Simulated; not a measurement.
**Clamped-ion strain scan in ZrS₂**

The calculation used DFT PBEsol, scalar-relativistic, plane waves, PAW. Settings: plane waves to 420 eV, k-mesh 9×9×6 (Γ-centred), Gaussian smearing 0.05 eV. No spin polarisation. Energies are free energies at this smearing, counted from the undisturbed cell; pressure is positive in compression.

Reference structure (relaxed at this level):

```
Zr S
1.0
     3.62783    0.00000    0.00000
    -1.81392    3.14179    0.00000
     0.00000    0.00000    5.88570
Zr S
1 2
Cartesian
  0.0000 0.0000 0.0000
  0.0000 2.0945 1.4527
  1.8139 1.0473 4.4330
```

The cell is strained by ε times the Voigt pattern (1, 0, 0, 0, 0, 0) (xx, yy, zz, yz, xz, xy; engineering shear) with fractional coordinates fixed.

| ε | ΔE (meV/atom) | stress summed along the pattern (GPa, tension positive) | pressure (GPa) | gap on the mesh (eV) |
| --- | --- | --- | --- | --- |
| -0.1000 | 159.3 | -25.06 | 14.0 | 0.00 |
| -0.0750 | 84.9 | -17.63 | 9.8 | 0.12 |
| -0.0500 | 35.7 | -10.80 | 6.0 | 0.42 |
| -0.0250 | 8.4 | ? | ? | 0.67 |
| 0.0000 | 0.0 | -0.01 | 0.0 | 0.81 |
| 0.0250 | 7.5 | 4.19 | -2.4 | 0.82 |
| 0.0500 | ? | ? | -4.4 | 0.83 |
| 0.0750 | 60.7 | 10.68 | -6.1 | 0.82 |
| 0.0875 | 80.5 | 11.97 | -6.9 | 0.82 |
| 0.1000 | 102.4 | ? | ? | 0.82 |

Where the gap reads zero the k-mesh, chosen for the insulator, is on the coarse side.

(1) Give the withheld values.

## Answers

(1) stress summed along the pattern (GPa, tension positive) at ε = -0.0250: -4.96; pressure (GPa) at ε = -0.0250: 2.8; ΔE (meV/atom) at ε = 0.0500: 28.5; stress summed along the pattern (GPa, tension positive) at ε = 0.0500: 7.72; stress summed along the pattern (GPa, tension positive) at ε = 0.1000: 13.14; pressure (GPa) at ε = 0.1000: -7.6.

Cost: 10 of the runs behind this (PBEsol single point; inputs of 3 atoms) took 5.3 to 12 s of wall time each (median 10 s), on one thread (processor not recorded). The program was a development build.
